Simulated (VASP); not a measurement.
# GeSe (Fm-3m) in VASP: single point with LDA

Aim: the single point of GeSe with LDA.

Everything below comes from runs of VASP 6.6.1. Logs are shortened: lines on timing, memory, paths and dates and some standing lists are left out, and cuts for length are marked.

### 1 The structure

Symmetry: Fm-3m, No. 225, cubic system. The conventional cell has a = 5.617 Å, b = 5.617 Å, c = 5.617 Å, α = 90.00°, β = 90.00°, γ = 90.00°. Ge (site symmetry m-3m) has 6 Se at 2.81 Å as nearest neighbours. Se (site symmetry m-3m) is surrounded by 6 Ge at 2.81 Å.

Measurements of this composition are mostly on another form, of space group No. 62.

### 2 Single point, LDA

Contents of INCAR:

```
ALGO     = Normal         # electronic algorithm
EDIFF    = 1E-6           # SCF threshold, eV
ENCUT    = 520            # plane-wave cutoff, eV
GGA      = CA             # functional
ISIF     = 2              # what is computed and relaxed
ISMEAR   = 0              # smearing method
LASPH    = True           # aspherical terms in the spheres
LCHARG   = True           # write CHGCAR
LELF     = True           # ELF
LREAL    = False          # projectors in reciprocal space
LVHAR    = True         
LWAVE    = False          # write WAVECAR
NBANDS   = 17             # bands
NELM     = 100            # most SCF steps
PREC     = Accurate       # precision mode
SIGMA    = 0.01           # smearing width, eV
```

Contents of KPOINTS:

```
k-points
0
Gamma
  6 6 6
```

Contents of POSCAR:

```
GeSe
1.0
    3.9717530000      0.0000000000      0.0000000000
    1.9858765000      3.4396389956      0.0000000000
    1.9858765000      1.1465463319      3.2429227448
Ge Se
1 1
Direct
    0.0000000000      0.0000000000      0.0000000000
    0.5000000000      0.5000000000      0.5000000000
```

Potentials or basis: VASP PAW LDA potentials, release 64 (Ge_d, Se).

Command:

```console
$ cat potpaw_LDA.64/Ge_d/POTCAR potpaw_LDA.64/Se/POTCAR > POTCAR
$ mpirun -np 1 vasp_std > vasp.out
```

OUTCAR:

```text
EDIFF = 1E-6
   ENCUT = 520
   GGA = CA
   ISIF = 2
   ISMEAR = 0
   LASPH = True
   LREAL = False
   NELM = 100
   PREC = Accurate

 ion  position               nearest neighbor table
   1  0.000  0.000  0.000-   2 2.81   2 2.81   2 2.81   2 2.81   2 2.81   2 2.81
   2  0.500  0.500  0.500-   1 2.81   1 2.81   1 2.81   1 2.81   1 2.81   1 2.81

  LATTYP: Found a face centered cubic cell.
 ALAT       =     5.6169069590

  Lattice vectors:

 A1 = (   3.9717530000,   0.0000000000,   0.0000000000)
 A2 = (   1.9858765000,   3.4396389956,   0.0000000000)
 A3 = (   1.9858765000,   1.1465463319,   3.2429227448)

Analysis of symmetry for initial positions (statically):
=====================================================================
 Subroutine PRICEL returns:
 Original cell was already a primitive cell.

 Routine SETGRP: Setting up the symmetry group for a
 face centered cubic supercell.

 Subroutine GETGRP returns: Found 48 space group operations
 (whereof 48 operations were pure point group operations)
 out of a pool of 48 trial point group operations.

The static configuration has the point symmetry O_h .

Analysis of symmetry for dynamics (positions and initial velocities):
=====================================================================
 Subroutine PRICEL returns:
 Original cell was already a primitive cell.

 Routine SETGRP: Setting up the symmetry group for a
 face centered cubic supercell.

 Subroutine GETGRP returns: Found 48 space group operations
 (whereof 48 operations were pure point group operations)
 out of a pool of 48 trial point group operations.

The dynamic configuration has the point symmetry O_h .

 Subroutine INISYM returns: Found 48 space group operations
 (whereof 48 operations are pure point group operations),
 and found     1 'primitive' translations

----------------------------------------------------------------------------------------

                                     Primitive cell

  volume of cell :      44.3029

  direct lattice vectors                    reciprocal lattice vectors
     3.971753000  0.000000000  0.000000000     0.251777993 -0.145364092 -0.102787935
     1.985876500  3.439638996  0.000000000     0.000000000  0.290728184 -0.102787935
     1.985876500  1.146546332  3.242922745     0.000000000  0.000000000  0.308363806

  length of vectors
     3.971753000  3.971753000  3.971753000     0.308363806  0.308363806  0.308363806

  position of ions in fractional coordinates (direct lattice)
     0.000000000  0.000000000  0.000000000
     0.500000000  0.500000000  0.500000000

  ion indices of the primitive-cell ions
   primitive index   ion index
                 1           1
                 2           2

----------------------------------------------------------------------------------------

 KPOINTS: k-points

Automatic generation of k-mesh.
 Grid dimensions read from file:
 generate k-points for:    6    6    6

 Generating k-lattice:

  Cartesian coordinates                     Fractional coordinates (reciprocal lattice)
     0.041962999 -0.024227349 -0.017131323     0.166666667  0.000000000  0.000000000
     0.000000000  0.048454697 -0.017131323     0.000000000  0.166666667 -0.000000000
     0.000000000  0.000000000  0.051393968     0.000000000  0.000000000  0.166666667

  Length of vectors
     0.051393968  0.051393968  0.051393968

  Shift w.r.t. Gamma in fractional coordinates (k-lattice)
     0.000000000  0.000000000  0.000000000

 Subroutine IBZKPT returns following result:
 ===========================================

 Found     16 irreducible k-points:

 Following reciprocal coordinates:
            Coordinates               Weight
  0.000000  0.000000  0.000000      1.000000
  0.166667  0.000000 -0.000000      8.000000
  0.333333  0.000000 -0.000000      8.000000
  0.500000  0.000000  0.000000      4.000000
  0.166667  0.166667 -0.000000      6.000000
  0.333333  0.166667 -0.000000     24.000000
[... 8 lines left out ...]
 -0.333333  0.333333  0.166667     24.000000
 -0.333333  0.500000  0.166667     12.000000
   k-points           NKPTS =     16   k-points in BZ     NKDIM =     16   number of bands    NBANDS=     17
   number of dos      NEDOS =    301   number of ions     NIONS =      2
   total plane-waves  NPLWV =  27000
   dimension x,y,z NGX =    30 NGY =   30 NGZ =   30
   dimension x,y,z NGXF=    60 NGYF=   60 NGZF=   60
   ions per type =               1   1
   NGX,Y,Z   is equivalent  to a cutoff of  12.56, 12.56, 12.56 a.u.
   NGXF,Y,Z  is equivalent  to a cutoff of  25.11, 25.11, 25.11 a.u.
 SYSTEM =  unknown system
   PREC   = accura    normal or accurate (medium, high low for compatibility)
   ISTART =      0    job   : 0-new  1-cont  2-samecut
   ICHARG =      2    charge: 1-file 2-atom 10-const
   ISPIN  =      1    spin polarized calculation?
   LNONCOLLINEAR =      F non collinear calculations
   LSORBIT =      F    spin-orbit coupling
   LASPH  =      T    aspherical Exc in radial PAW
   ENCUT  =  520.0 eV  38.22 Ry    6.18 a.u.   7.38  7.38  7.38*2*pi/ulx,y,z
   NELM   =    100;   NELMIN=  2; NELMDL= -5     # of ELM steps
   EDIFF  = 0.1E-05   stopping-criterion for ELM
[... 8 lines left out ...]
   TEBEG  =    0.0;   TEEND  =   0.0 temperature during run
   PSTRESS=    0.0 pullay stress
   NELECT =      20.0000    total number of electrons
   NUPDOWN=      -1.0000    fix difference up-down
   EMIN   =  10.00;   EMAX   =-10.00  energy-range for DOS
   EFERMI =   0.00;   METHOD = LEGACY
   ISMEAR =     0;   SIGMA  =   0.01  broadening in eV -4-tet -1-fermi 0-gaus
   EFERMI_NEDOS =   21; number of points for ismear=-14 and -15
   IALGO  =     38    algorithm
   IMIX   =      4    mixing-type and parameters
     AMIX     =   0.40;   BMIX     =  1.00
     AMIX_MAG =   1.60;   BMIX_MAG =  1.00
  volume/ion in A,a.u.               =      22.15       149.49
  Fermi-wavevector in a.u.,A,eV,Ry     =   1.255859  2.373230 21.458866  1.577182
  Thomas-Fermi vector in A             =   2.389595
   LORBIT       =      0    0 simple, 1 ext, 2 COOP (PROOUT), +10 PAW based schemes
   GGA     = CA    functional components
   LHFCALC =     F    Hartree Fock is set to
   AEXX    =    0.0000 exact exchange contribution
   IVDW    =     0    specifies the selected vdW correction
   LEPSILON=     F    determine dielectric tensor
   LRPA    =     F    only Hartree local field effects (RPA)
 non-spin polarized calculation
 Gauss-broadening in eV      SIGMA  =   0.01
  energy-cutoff  :      520.00
  volume of cell :       44.30
 maximum number of plane-waves:      1243
 NGX is ok and might be reduce to    30
   NGX = 15   NGY = 15   NGZ = 15

 number of electron      20.0000018 magnetization

 Free energy of the ion-electron system (eV)
  ---------------------------------------------------
  ext. energy  EPLUGINS =         0.00000000
  ---------------------------------------------------
  free energy    TOTEN  =        -9.80530856 eV

  energy without entropy =       -9.80530856  energy(sigma->0) =       -9.80530856

 E-fermi :   5.1350     XC(G=0): -10.4311

 val. band max:        5.0606238209   @ k =   0.5000   0.0000   0.0000
 cond. band min:       5.2281901128   @ k =   0.5000   0.0000   0.0000
 fundamental gap:      0.1675662919
 Fermi energy:         5.1350208325

 k-point     1 :       0.0000    0.0000    0.0000
  band No.  band energies     occupation
      1     -20.1296      2.00000
      2     -20.1296      2.00000
      3     -20.1253      2.00000
      4     -20.1253      2.00000
      5     -20.1253      2.00000
      6      -9.8070      2.00000
[... 9 lines left out ...]
     16      11.1044      0.00000
     17      13.5439      0.00000

 k-point     2 :       0.1667    0.0000   -0.0000
  band No.  band energies     occupation
      1     -20.1302      2.00000
      2     -20.1302      2.00000
      3     -20.1250      2.00000
      4     -20.1242      2.00000
      5     -20.1242      2.00000
      6      -9.5359      2.00000
[... 9 lines left out ...]
     16      11.8279      0.00000
     17      15.4339      0.00000

 k-point     3 :       0.3333    0.0000   -0.0000
  band No.  band energies     occupation
      1     -20.1315      2.00000
      2     -20.1315      2.00000
      3     -20.1245      2.00000
      4     -20.1219      2.00000
      5     -20.1219      2.00000
      6      -8.8364      2.00000
[... 9 lines left out ...]
     16      13.8056      0.00000
     17      17.7097      0.00000

 k-point     4 :       0.5000    0.0000    0.0000
  band No.  band energies     occupation
      1     -20.1323      2.00000
      2     -20.1323      2.00000
      3     -20.1243      2.00000
      4     -20.1206      2.00000
      5     -20.1206      2.00000
      6      -8.3261      2.00000
[... 9 lines left out ...]
     16      16.5558      0.00000
     17      16.5558      0.00000

 k-point     5 :       0.1667    0.1667   -0.0000
  band No.  band energies     occupation
      1     -20.1317      2.00000
      2     -20.1289      2.00000
      3     -20.1259      2.00000
      4     -20.1235      2.00000
      5     -20.1235      2.00000
      6      -9.4488      2.00000
[... 9 lines left out ...]
     16      12.9062      0.00000
     17      13.9683      0.00000

 k-point     6 :       0.3333    0.1667   -0.0000
  band No.  band energies     occupation
      1     -20.1335      2.00000
      2     -20.1293      2.00000
      3     -20.1256      2.00000
      4     -20.1220      2.00000
      5     -20.1214      2.00000
      6      -8.8965      2.00000
[... 9 lines left out ...]
     16      14.8457      0.00000
     17      16.2656      0.00000
[... 121 lines left out ...]
 k-point    13 :       0.5000    0.5000   -0.0000
  band No.  band energies     occupation
      1     -20.1398      2.00000
      2     -20.1278      2.00000
      3     -20.1266      2.00000
      4     -20.1182      2.00000
      5     -20.1182      2.00000
      6      -8.0132      2.00000
[... 9 lines left out ...]
     16      18.2730      0.00000
     17      18.6349      0.00000

 k-point    14 :       0.5000    0.3333    0.1667
  band No.  band energies     occupation
      1     -20.1351      2.00000
      2     -20.1294      2.00000
      3     -20.1251      2.00000
      4     -20.1210      2.00000
      5     -20.1201      2.00000
      6      -8.3614      2.00000
[... 9 lines left out ...]
     16      15.8334      0.00000
     17      16.4244      0.00000

 k-point    15 :      -0.3333    0.3333    0.1667
  band No.  band energies     occupation
      1     -20.1354      2.00000
      2     -20.1299      2.00000
      3     -20.1232      2.00000
      4     -20.1225      2.00000
      5     -20.1191      2.00000
      6      -8.0226      2.00000
[... 9 lines left out ...]
     16      17.8116      0.00000
     17      17.8346      0.00000

 k-point    16 :      -0.3333    0.5000    0.1667
  band No.  band energies     occupation
      1     -20.1375      2.00000
      2     -20.1284      2.00000
      3     -20.1255      2.00000
      4     -20.1207      2.00000
      5     -20.1182      2.00000
      6      -7.9358      2.00000
[... 9 lines left out ...]
     16      17.3771      0.00000
     17      19.1119      0.00000

------------------------ aborting loop because EDIFF is reached ----------------------------------------

  FORCE on cell =-STRESS in cart. coord.  units (eV):
  Direction    XX          YY          ZZ          XY          YZ          ZX
  --------------------------------------------------------------------------------------
  -------------------------------------------------------------------------------------
  Total       -0.9432256     -0.9432256     -0.9432256     -0.0000000     -0.0000000      0.0000000
  in kB      -34.1110019    -34.1110019    -34.1110019     -0.0000000     -0.0000000      0.0000000
  external PRESSURE =     -34.1110019 kB  Pullay stress =       0.0000000 kB

 VOLUME and BASIS-vectors are now :
 -----------------------------------------------------------------------------
  energy-cutoff  :      520.00
  volume of cell :       44.30
      direct lattice vectors                 reciprocal lattice vectors
     3.971753000  0.000000000  0.000000000     0.251777993 -0.145364092 -0.102787935
     1.985876500  3.439638996  0.000000000     0.000000000  0.290728184 -0.102787935
     1.985876500  1.146546332  3.242922745     0.000000000  0.000000000  0.308363806

 POSITION                                       TOTAL-FORCE (eV/Angst)
 -----------------------------------------------------------------------------------
      0.00000      0.00000      0.00000        -0.000000     -0.000000      0.000000
      3.97175      2.29309      1.62146         0.000000      0.000000      0.000000
 -----------------------------------------------------------------------------------
    total drift:                                0.000000     -0.000000     -0.000000

  FREE ENERGIE OF THE ION-ELECTRON SYSTEM (eV)
  ---------------------------------------------------
  free  energy   TOTEN  =        -9.8053085647 eV

  energy  without entropy=       -9.8053085647  energy(sigma->0) =       -9.80530856
```

It took 6.5 s on 1 thread of AMD EPYC 9R45 (Zen 5), shared host; peak memory 0.12 GiB.

What came out:

```yaml
Free_energy: -9.8053 eV
Pressure: -3.4 GPa
Band_gap_on_the_k_mesh: 0.17 eV, direct
```

Levels at points of the mesh, in eV from the valence-band top:
| k point | band 6 | band 7 | band 8 | band 9 | band 10 | band 11 | band 12 | band 13 | band 14 | band 15 |
| --- | --- | --- | --- | --- | --- | --- | --- | --- | --- | --- |
| (0.00, 0.00, 0.00) | -14.87 | -5.53 | -2.25 | -2.25 | -2.25 | 4.06 | 4.06 | 4.06 | 6.04 | 6.04 |
| (0.50, 0.00, 0.00) | -13.39 | -9.51 | -2.00 | -2.00 | 0.00 | 0.17 | 0.64 | 0.64 | 9.36 | 10.81 |
| (0.50, 0.50, 0.00) | -13.07 | -7.36 | -6.35 | -4.11 | -4.11 | 2.82 | 5.60 | 5.60 | 6.90 | 11.00 |

A k mesh can miss the band edges.
